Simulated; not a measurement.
**How much do the gradients of BN with vanadium replacing B depend on the method?**

Cell: a supercell of BN (zinc blende type, F-43m) built from a computed structure from the Materials Project (it need not be an observed phase), with the ions relaxed around the defect (PBE).

```cif
data_VB26N27
_symmetry_space_group_name_H-M 'F-43m'
_symmetry_Int_Tables_number 216
_cell_length_a 10.8780
_cell_length_b 10.8780
_cell_length_c 10.8780
_cell_angle_alpha 90.000
_cell_angle_beta 90.000
_cell_angle_gamma 90.000
loop_
_atom_site_label
_atom_site_type_symbol
_atom_site_symmetry_multiplicity
_atom_site_Wyckoff_symbol
_atom_site_fract_x
_atom_site_fract_y
_atom_site_fract_z
V V 4 a 0.0000 0.0000 0.0000
B2 B 48 h 0.1697 0.0000 0.1697
B5 B 16 e 0.3337 0.8337 0.1663
B9 B 16 e 0.6668 0.6668 0.3332
B15 B 24 f 0.5000 0.6662 0.5000
N28 N 16 e 0.0943 0.9057 0.0943
N29 N 24 g 0.2500 0.9168 0.2500
N33 N 48 h 0.5833 0.7499 0.4167
N41 N 16 e 0.4167 0.5833 0.4167
N54 N 4 c 0.7500 0.2500 0.7500
```

One atom of each set is listed; the run and its k-mesh use a cell of 54 atoms with edges of 7.69, 7.69, 7.69 Å.

First run. The numbers come from a DFT calculation (PBE, plane waves and PAW, scalar-relativistic, collinear spin, 420 eV cutoff, Γ-centred 3×3×3 k-points, Fermi–Dirac smearing 0.01 eV, cell charge +1). Start moments as typed (μB): 1 on each V, none on the rest.

```csv
site,V_zz (10²¹ V/m²),η,m (μB)
V,0.00,–,0.68
B2,-0.34,0.86,0.00
B5,-0.11,0.00,0.00
B9,-0.062,0.00,0.00
B15,-0.055,0.57,0.00
N28,-3.09,0.00,-0.01
N29,-0.69,0.41,0.00
N33,0.39,0.46,0.00
N41,0.062,0.00,0.00
```

Second run. The same atoms and settings, except that the functional is r2SCAN and the cutoff is 500 eV.

**Question.** Given the first result, estimate the second.

**Answer.** 

| site | V_zz | η | change of V_zz | m (μB) |
| --- | --- | --- | --- | --- |
| V | 0.00 | – | 0.00 | 0.71 |
| B2 | -0.36 | 0.80 | -0.02 | 0.00 |
| B5 | -0.11 | 0.00 | 0.00 | 0.00 |
| B9 | -0.062 | 0.00 | 0.00 | 0.00 |
| B15 | -0.056 | 0.61 | 0.00 | 0.00 |
| N28 | -3.11 | 0.00 | -0.02 | -0.01 |
| N29 | -0.74 | 0.42 | -0.05 | 0.00 |
| N33 | 0.38 | 0.52 | -0.01 | 0.00 |
| N41 | 0.061 | 0.00 | 0.00 | 0.00 |

The largest change of V_zz is on N29, from -0.69 to -0.74. In per cent, |V_zz| changes by +1 on N (all sites that start above 2). Other sites without a gradient aren't listed.

The defect repeats with the cell of 54 atoms, so it feels its images: sites between two images don't show the values beside a lone defect, and zeros or small values of η there can come from the images' arrangement. The relaxation keeps the site symmetry -43m of the start, so the impurity can't leave its site; a distortion that would localise the partly filled state isn't explored. A uniform background compensates the cell's charge. The defect cell has no gap above 0.1 eV on its mesh, so the values can hang on the smearing and the k-mesh.
For the first run: The cell keeps the host's lattice, where the PBE pressure is 14 GPa (in a charged cell this depends on the convention for the mean potential).
For the second run: The program didn't check the stability of this electronic state in full, so a lower one may lie near. The cell keeps the host's lattice, where the r2SCAN pressure is 10 GPa (in a charged cell this depends on the convention for the mean potential).

Two timed runs behind this (inputs of 54 atoms) needed 5 min of wall time each, on one thread of Arm Neoverse V2. Launch command: `dft run input.yaml --threads 1 --pin off --max-ram 3072MiB --backend cpu --events-out ev --progress --plain --runs-dir out`. The machines were shared, so the times are rough. The program was a development build.
